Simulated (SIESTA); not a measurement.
The system is CrN.

```
Cr N
1.0
     0.00000    2.19986    2.19986
     2.19986    0.00000    2.19986
     2.19986    2.19986    0.00000
Cr N
1 1
Direct
  0.75000 0.75000 0.75000
  0.00000 0.00000 0.00000
```

The cell comes from a database or a generator and needn't be the stable form of this composition.

Alike in all runs: program SIESTA 5.4.2; functional PBEsol; potentials or basis PseudoDojo 0.4 standard (PBEsol files); basis DZP (energy shift 0.003 Ry; two zetas on semicore shells); grid cutoff 800 Ry; energy shift 0.003 Ry; k mesh 10 × 10 × 10; occupations fermi-dirac, width 0.05 eV.

The same cell was started in several ways:

```tsv
start	free energy over the lowest (meV/atom)	net moment (μB)	site or absolute moments (μB)	gap
collinear spin, ferromagnetic start of up to 3 μB	0.0	1.91	Cr +2.06; N -0.15	none (metal or under the smearing width)
collinear spin, fm_larger start of up to 4.5 μB	0.0	1.91	Cr +2.06; N -0.15	none (metal or under the smearing width)
collinear spin, zero start	147.0	0.00	-	none (metal or under the smearing width)
```

The spin-polarised runs without a constraint all converged, yet they end up to 147 meV/atom apart: a converged run can sit in a state that isn't the lowest. A still lower state may exist.

Caveats: the basis of atomic orbitals isn't converged, which shifts pressures, moduli and gaps; a cell with one magnetic atom can't hold antiferromagnetic order, which such compounds often take (some runs).

Time and hardware: 3 timed runs behind this (PBEsol single point; inputs of 2 atoms) needed 2.2 to 3.5 min of wall time each, on one thread of Arm Neoverse V1. Launch command: `siesta CrN.fdf > CrN.out 2>&1`. The hosts were shared with other jobs.
